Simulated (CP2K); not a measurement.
The system is AlP.

```xyz
2
Lattice="3.8544 0.0000 0.0000 1.9272 3.3380 0.0000 1.9272 1.1127 3.1471" Properties=species:S:1:pos:R:3 pbc="T T T"
P     5.7817    3.3380    2.3604
Al    0.0000    0.0000    0.0000
```

Base run:

```yaml
Program: CP2K 2026.2
Functional: PBE
Potentials_or_basis: POTENTIAL_UZH P GTH-PBE-q5, Al GTH-PBE-q3; ccGRB-D basis
Density_cutoff: 6123 eV
k_mesh: 8 × 8 × 8
Occupations: fermi-dirac, width 0.05 eV
Spin: no spin polarisation
```

Its results: band gap on the k mesh 1.63 eV, indirect (least direct gap 3.53 eV); pressure 5.0 GPa.

Q: The run is repeated on the same cell with these changes: potentials or basis from POTENTIAL_UZH P GTH-PBE-q5, Al GTH-PBE-q3; ccGRB-D basis to POTENTIAL_UZH P GTH-PBE-q5, Al GTH-PBE-q3; TZVP-MOLOPT-PBE-GTH basis; basis sets from P ccGRB-D-q5, Al ccGRB-D-q3 to P TZVP-MOLOPT-PBE-GTH-q5, Al TZVP-MOLOPT-PBE-GTH-q3. What comes out?

A: Band gap on the k mesh 1.64 eV, indirect (least direct gap 3.35 eV); pressure 2.8 GPa.

Caveats: the basis of atomic orbitals isn't converged, which shifts pressures, moduli and gaps.

Of two timed runs behind this (PBE band structure; inputs of 2 atoms), the shorter needed 18 s of wall time and the longer 24 s, on one thread of Arm Neoverse V1. Launch command: `OMP_NUM_THREADS=1 cp2k.psmp -i alp_bands.inp -o alp_bands.out`. The hosts were shared with other jobs, which can slow a run.
